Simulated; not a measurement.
# Cu2Se: compression at zero temperature

The task here is to estimate one member of a computed series from the others.

Computed with an electronic-structure code (DFT PBEsol, scalar-relativistic, plane waves, PAW, unless a step's input says otherwise).

1 further run of the same task is left out (set aside as unsound or not needed).

## Starting point

It takes space group F-43m (No. 216, cubic). Conventional cell: a = 5.691 Å, b = 5.691 Å, c = 5.691 Å, α = 90.00°, β = 90.00°, γ = 90.00°. Around Cu (site symmetry -43m) lie 4 Se at 2.46 Å and 4 Cu at 2.46 Å. Cu (site symmetry -43m) is surrounded by 4 Cu at 2.46 Å and 6 Se at 2.85 Å. Around Se (site symmetry -43m) lie 10 Cu at 2.46 to 2.85 Å.

Coordinates:

```
CELL_PARAMETERS angstrom
0.00000 2.84565 2.84565
2.84565 0.00000 2.84565
2.84565 2.84565 0.00000
ATOMIC_POSITIONS crystal
Cu 0.75000 0.75000 0.75000
Cu 0.50000 0.50000 0.50000
Se 0.00000 0.00000 0.00000
```

This cell was relaxed beforehand with the same method: volume 15.36 Å³/atom, gap on the mesh none (metal).

Set-up of the first run:

Contents of input.yaml:

```yaml
crystal:
  lattice:
    - [0.0, 2.8641783617, 2.8641783617]
    - [2.8641783617, 0.0, 2.8641783617]
    - [2.8641783617, 2.8641783617, 0.0]
  atoms:
    - { symbol: Cu, position: [0.75, 0.75, 0.75] }
    - { symbol: Cu, position: [0.5, 0.5, 0.5] }
    - { symbol: Se, position: [0.0, 0.0, 0.0] }
basis:
  ecutwfc: 420
kpoints:
  mp_grid: { grid: [12, 12, 12] }
hamiltonian:
  xc: pbesol
scf:
  occupations: { method: gaussian, width: 0.1 }
output:
  forces: true
  stress: true
  eigenvalues: true
relax:
  adjacent_minimum: "off"
  f_tol: 0.008
  max_steps: 50
  cell: { stress_tol: 0.08, p_target: -2.0 }
```

Among the steps run: Target pressure -2 GPa; Target pressure 2 GPa; 5 GPa; Relaxing at 10 GPa; 20 GPa; 40 GPa.

One table of the session follows, with a row left open; its other results are not shown here.

Lengths are those of the vectors of the cell that was run:

| P (GPa) | V (Å³/atom) | a (Å) | b (Å) | c (Å) | ΔH (eV/atom) |
| --- | --- | --- | --- | --- | --- |
| -2 | 15.66 | 4.051 | 4.051 | 4.051 | -0.194 |
| 0 | 15.36 | 4.024 | 4.024 | 4.024 | 0.000 |
| 2 | 15.08 | 4.000 | 4.000 | 4.000 | 0.190 |
| 5 | ? | ? | ? | ? | ? |
| 10 | 14.21 | 3.921 | 3.921 | 3.921 | 0.920 |
| 20 | 13.41 | 3.846 | 3.846 | 3.846 | 1.781 |
| 40 | 12.31 | 3.738 | 3.738 | 3.738 | 3.381 |

Q: Estimate the row for P (GPa) = 5 from the others.

Worked estimate for «V (Å³/atom)». A straight line through the neighbours (2, 15.08) and (10, 14.21) gives 15.08 + (14.21 − 15.08) × (5 − 2) / (10 − 2) = 14.75; a parabola fitted to 4 rows on both sides gives 14.73.

**Answer.** V (Å³/atom): 14.72; a (Å): 3.967; b (Å): 3.967; c (Å): 3.967; ΔH (eV/atom): 0.469. In «V (Å³/atom)» the line misses by +0.03 and the parabola by +0.01.

ΔH is E + PV over the energy at zero pressure; a, b and c are the vectors of the computed cell. 

Timing: 7 timed runs behind this (inputs of 3 atoms) needed 32 to 81 s of wall time each (median 51 s), on one thread (processor not recorded). For example: PBEsol cell relaxation, 81 s. The program was a development build.
